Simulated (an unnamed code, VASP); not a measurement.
CuO: VASP beside the unnamed code

```
Cu O
1.0
     0.00000    2.11656    2.11656
     2.11656    0.00000    2.11656
     2.11656    2.11656    0.00000
Cu O
1 1
Direct
  0.02950 0.02810 0.90803
  0.47050 0.47190 0.59197
```

The cell comes from a database or a generator and needn't be the stable form of this composition.

Alike in both runs: functional PBEsol; k mesh 11 × 11 × 11; occupations fermi-dirac, width 0.05 eV; no spin polarisation; Hubbard terms Cu d U = 5.3 eV.

```csv
,VASP,unnamed code
version,VASP 6.6.1,unnamed code
potentials or method,"VASP PAW PBE potentials, release 64 (Cu, O)",unnamed-code PAW
plane-wave cutoff (eV),520,420
valence electrons in the cell,17,25
task,single point,band structure
```

```csv
,VASP,unnamed code,unnamed code less VASP
gap on the k mesh at the Fermi level (eV),none,none,-
pressure (GPa),3.8,11.9,+8.14
largest component of the traceless stress (GPa),2.83,4.39,+1.559
rms of the force components (eV/Å),0.451,0.647,+0.1961
```

The programs project onto different local orbitals, so the same U acts differently. Atom by atom the forces differ by 0.196 eV/Å (rms over components). A gap of «none» marks a metal or a gap that the smearing closes. The two sets of potentials don't hold the same shells in valence.

Caveats: an odd number of electrons without spin polarisation forces a metal; a magnetic or distorted state may lie lower; the run has no spin polarisation; U without spin polarisation on a metal has little footing; the PAW data sets were made with another functional, which shifts forces and pressure a little (VASP); the pressure holds a Pulay correction of +0.8 GPa for the finite cutoff (unnamed code); the PAW data sets come from PBE, with cores solved anew for the run's functional, which leaves a small shift of forces and pressure (unnamed code).

Run times:

- unnamed code: 19 s of wall time on 2 threads of an Arm Neoverse V2, started by `dft run input.yaml --threads 2 --pin off --max-ram 5632MiB --backend cpu --events-out ev --progress --plain --runs-dir out`.

Each time is that of a single run on a shared host, so it is rough. A time includes anything else that the run computed. The unnamed code was a development build.
